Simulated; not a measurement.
Zr2Au, vacancy hop by nudged elastic band

The command:

```bash
dft run input.yaml --threads 4 --pin off --max-ram 8192MiB --backend cpu --events-out ev --progress --plain --runs-dir out
```

Input:

```yaml
crystal:
  lattice:
    - [0.0, 6.478388, 0.0]
    - [6.478388, 0.0, 0.0]
    - [3.239194, 3.239194, -11.384698]
  atoms:
    - { symbol: Zr, position: [0.17180762, 0.17424631, 0.15828751] }
    - { symbol: Zr, position: [0.33124549, 0.32850358, 0.33980664] }
    - { symbol: Au, position: [-0.00399817, -0.00114788, -0.0009896] }
    - { symbol: Zr, position: [0.16861436, 0.17225529, 0.66040713] }
    - { symbol: Zr, position: [0.32771461, 0.32969078, 0.84255316] }
    - { symbol: Au, position: [0.00136959, 0.0033159, 0.50206244] }
    - { symbol: Zr, position: [0.16833527, 0.66538168, 0.16180077] }
    - { symbol: Zr, position: [0.33249407, 0.82792174, 0.33974258] }
    - { symbol: Au, position: [-0.00357474, 0.49698586, 0.00050499] }
    - { symbol: Zr, position: [0.17553976, 0.67905888, 0.65561281] }
    - { symbol: Zr, position: [0.33121023, 0.82554617, 0.84088212] }
    - { symbol: Au, position: [0.00015422, 0.49953142, 0.50207435] }
    - { symbol: Zr, position: [0.67128205, 0.16594309, 0.15879053] }
    - { symbol: Zr, position: [0.82811489, 0.32620344, 0.33962507] }
    - { symbol: Au, position: [0.50469415, -0.00545962, 0.00195144] }
    - { symbol: Zr, position: [0.82647933, 0.32733201, 0.84030534] }
    - { symbol: Au, position: [0.50108465, -0.00505643, 0.50040853] }
    - { symbol: Zr, position: [0.66934102, 0.67155432, 0.16174006] }
    - { symbol: Zr, position: [0.82905469, 0.82959095, 0.34134995] }
    - { symbol: Au, position: [0.50132844, 0.50017967, -0.00119428] }
    - { symbol: Zr, position: [0.67426763, 0.66897445, 0.65939942] }
    - { symbol: Zr, position: [0.82710647, 0.83073943, 0.84291627] }
    - { symbol: Au, position: [0.50449186, 0.50082227, 0.50003678] }
kpoints:
  mp_grid: { grid: [2, 2, 2] }
magnetization:
  spin_polarized: false
scf:
  occupations: { method: gaussian, width: 0.1 }
hamiltonian:
  pseudopotentials: { kind: paw }
  xc: pbe
basis:
  ecutwfc: 420
neb:
  images: 3
  relax_end_points: true
  climbing: true
  f_tol: 0.05
  max_iterations: 40
  order_check: false
  final_atoms:
    - { symbol: Zr, position: [0.17180762, 0.17424631, 0.15828751] }
    - { symbol: Zr, position: [0.33124549, 0.32850358, 0.33980664] }
    - { symbol: Au, position: [-0.00399817, -0.00114788, -0.0009896] }
    - { symbol: Zr, position: [0.16861436, 0.17225529, 0.66040713] }
    - { symbol: Zr, position: [0.32771461, 0.32969078, 0.84255316] }
    - { symbol: Au, position: [0.00136959, 0.0033159, 0.50206244] }
    - { symbol: Zr, position: [0.16833527, 0.66538168, 0.16180077] }
    - { symbol: Zr, position: [0.33249407, 0.82792174, 0.33974258] }
    - { symbol: Au, position: [-0.00357474, 0.49698586, 0.00050499] }
    - { symbol: Zr, position: [0.17553976, 0.67905888, 0.65561281] }
    - { symbol: Zr, position: [0.33121023, 0.82554617, 0.84088212] }
    - { symbol: Au, position: [0.00015422, 0.49953142, 0.50207435] }
    - { symbol: Zr, position: [0.67128205, 0.16594309, 0.15879053] }
    - { symbol: Zr, position: [0.82811489, 0.32620344, 0.33962507] }
    - { symbol: Au, position: [0.50469415, -0.00545962, 0.00195144] }
    - { symbol: Zr, position: [0.82647933, 0.32733201, 0.84030534] }
    - { symbol: Au, position: [0.50108465, -0.00505643, 0.50040853] }
    - { symbol: Zr, position: [0.66934102, 0.67155432, 0.16174006] }
    - { symbol: Zr, position: [0.82905469, 0.82959095, 0.34134995] }
    - { symbol: Au, position: [0.50132844, 0.50017967, -0.00119428] }
    - { symbol: Zr, position: [0.66723121, 1.16854773, 0.65884216] }
    - { symbol: Zr, position: [0.82710647, 0.83073943, 0.84291627] }
    - { symbol: Au, position: [0.50449186, 0.50082227, 0.50003678] }
```

Origin of the cell: a database entry, scaled a little.

The cell is 2×2×2 cells of Zr2Au with one Zr taken out; atom 21 (Zr) hops into the empty site, 3.23 Å away before the end points are relaxed. All atoms were shaken by about 0.02 Å first.

Output (shortened):

```
Warning: neb: disabling space-group detection — the band's intermediate images generally break the endpoint symmetry, so no spatial operation reduces the k-mesh or symmetrises the density, ex […]
Pseudopotentials: kind: paw
Pseudopotential: Zr, paw, valence charge 12, recommended cutoff 420 eV (normal), Zr.paw
Pseudopotential: Au, paw, valence charge 19, recommended cutoff 420 eV (normal), Au.paw
Functional definition: PBE
  exchange = pbe_x(kappa = kappa, mu = beta*pi^2/3)
  correlation = pbe_c(beta = beta)
parallel-image band execution: 3 concurrent image workers
NEB image 0
Crystal: 23 atoms, lattice volume = 477.810 Å³
Basis set: ecut = 420 eV, 9391 PW (Γ), exchange–correlation on 90×90×180 points (8 copies of the dense FFT grid, shifted against one another)
Bands: 200, of which v1, the nominal top of the filled ones, is band 166 counted from 1 (165 counted from 0)
[… 6 lines left out …]
Initial density: superposition of atomic densities (neutral atoms: chi_scale 0, normalization atom), corrected by the library's trained network
Functional: x = pbe(κ = 0.804, μ = 0.219515), c = pbe(β = 0.066725)
SCF iter   1: F=—  HF=-167959.960204 eV  Δρ=7.66e-3  dr2=2.27e0
SCF iter   2: F=—  HF=-167959.867022 eV  Δρ=3.70e-3  dr2=3.26e-1
SCF iter   3: F=—  HF=-167959.851144 eV  Δρ=1.07e-3  dr2=9.13e-3
[… 2 lines left out …]
SCF iter   6: F=—  HF=-167959.850315 eV  Δρ=2.59e-5  dr2=8.94e-6
SCF iter   7: F=—  HF=-167959.849945 eV  Δρ=9.22e-6  dr2=1.07e-6
SCF iter   8: F=-167959.849946 eV  HF=-167959.849946 eV  Δρ=2.98e-6  dr2=9.38e-8
NEB iter   1: max|band force component| = 1.109e1 eV/Å  barrier→ = 5.9193 eV  barrier← = 5.9195 eV  Δτ_max = 0.2000 Å  (56 SCF iters)
NEB iter   2: max|band force component| = 2.457e0 eV/Å  barrier→ = 2.3679 eV  barrier← = 2.3681 eV  Δτ_max = 0.1967 Å  (30 SCF iters)
NEB iter   3: max|band force component| = 1.409e0 eV/Å  barrier→ = 1.2770 eV  barrier← = 1.2772 eV  Δτ_max = 0.1991 Å  (29 SCF iters)
NEB iter   4: max|band force component| = 4.996e-1 eV/Å  barrier→ = 0.9076 eV  barrier← = 0.9078 eV  CI = image 2  Δτ_max = 0.1076 Å  (27 SCF iters)
NEB iter   5: max|band force component| = 3.257e-1 eV/Å  barrier→ = 0.8437 eV  barrier← = 0.8439 eV  CI = image 2  Δτ_max = 0.0452 Å  (26 SCF iters)
NEB iter   6: max|band force component| = 2.120e-1 eV/Å  barrier→ = 0.8117 eV  barrier← = 0.8119 eV  CI = image 2  Δτ_max = 0.0228 Å  (22 SCF iters)
NEB iter   7: max|band force component| = 9.111e-2 eV/Å  barrier→ = 0.8038 eV  barrier← = 0.8040 eV  CI = image 2  Δτ_max = 0.0386 Å  (21 SCF iters)
NEB iter   8: max|band force component| = 4.199e-2 eV/Å  barrier→ = 0.8015 eV  barrier← = 0.8017 eV  CI = image 2  Δτ_max = 0.0000 Å  (22 SCF iters)
--- NEB band (5 images, 8 band iterations, 233 SCF iterations, 101 more in tests of the images' electronic states and relaxations of end points) ---
  forward barrier  = 0.801460 eV
  backward barrier = 0.801671 eV
  lagrangian_above_aufbau_ev (what the smearing adds, to first order; not taken off the barriers): saddle image -0.045245 eV, end points -0.056241 and -0.055937 eV
  climbing image's point = of an order that was not read
  energies are F+E_penalty+E_count in eV, relative to image 0
  image     s (Å)  Δ vs image 0  max|band force component| (eV/Å)
      0    0.0000      0.000000                                 —
      1    1.1404      0.175681                          1.364e-2
  *   2    2.2806      0.801460                          4.199e-2
      3    3.4076      0.183914                          1.366e-2
      4    4.5348     -0.000211                                 —
```

The converged band:

```csv
image,path over all atoms (Å),ΔF (eV),Zr x,y,z (Å)
0,0.00,0.000,6.47,6.46,-7.47
1,1.14,0.176,7.01,6.48,-7.41
2,2.28,0.801,8.09,6.48,-7.44
3,3.41,0.184,9.17,6.48,-7.41
4,4.53,0.000,9.72,6.47,-7.46
```

Highest image (2), forces in eV/Å:

```xyz
23
Lattice="0.000 6.478 0.000 6.478 0.000 0.000 3.239 3.239 -11.385" Properties=species:S:1:pos:R:3:forces:R:3 pbc="T T T" image=2
Zr    1.616    1.589   -1.980    0.000    0.014   -0.017
Zr    3.417    3.241   -3.891    0.007    0.009    0.014
Au    0.209    0.003    0.155    0.022   -0.003   -0.025
Zr    3.116    3.242   -7.510    0.003   -0.004    0.001
Zr    4.855    4.962   -9.268    0.001    0.009    0.027
Au    1.615    1.764   -5.382    0.000   -0.040   -0.007
Zr    4.855    1.596   -1.694    0.000   -0.013   -0.004
Zr    6.292    3.241   -3.890   -0.007    0.008    0.013
Au    3.022    0.004    0.155   -0.022   -0.003   -0.025
Zr    6.594    3.242   -7.510   -0.004   -0.003    0.001
Zr    8.094    4.858   -9.773    0.000    0.020    0.014
Au    4.855    1.418   -6.144    0.000   -0.006   -0.006
Zr    1.616    4.894   -1.978    0.000   -0.018   -0.039
Zr    3.360    6.481   -3.966   -0.001   -0.005    0.013
Au    0.189    3.241   -0.038    0.004    0.002   -0.002
Zr    4.855    8.004   -9.272    0.000   -0.012    0.034
Au    1.615    4.718   -5.382    0.000    0.042   -0.006
Zr    4.855    4.888   -1.693    0.000    0.011    0.000
Zr    6.350    6.481   -3.965    0.001   -0.004    0.013
Au    3.042    3.241   -0.038   -0.004    0.002   -0.002
Zr    8.094    6.480   -7.444    0.000   -0.001    0.035
Zr    8.094    8.099   -9.771    0.000   -0.001   -0.018
Au    4.855    5.066   -6.141    0.000   -0.003   -0.013
```

Barrier of this path: 0.80 eV forwards, 0.80 eV backwards, after 8 band iterations.

Caveats: no moments, though an odd count or open d shells may carry them; no spin-orbit coupling, though heavy elements are present; the k mesh is coarse if the cell is a metal; a small cell with a neutral vacancy and no spin, whose shape can make like sites unlike; the cell is held at a rescaled volume, and strain moves barriers; the hop was drawn among near neighbours and need not be the easiest path; few images and a loose tolerance, and neither the top nor the ends were tested for their order.

It ran for 9.9 min on 4 threads of Arm Neoverse V2 (shared host), peak memory 3.5 GiB, from the program's own first density.
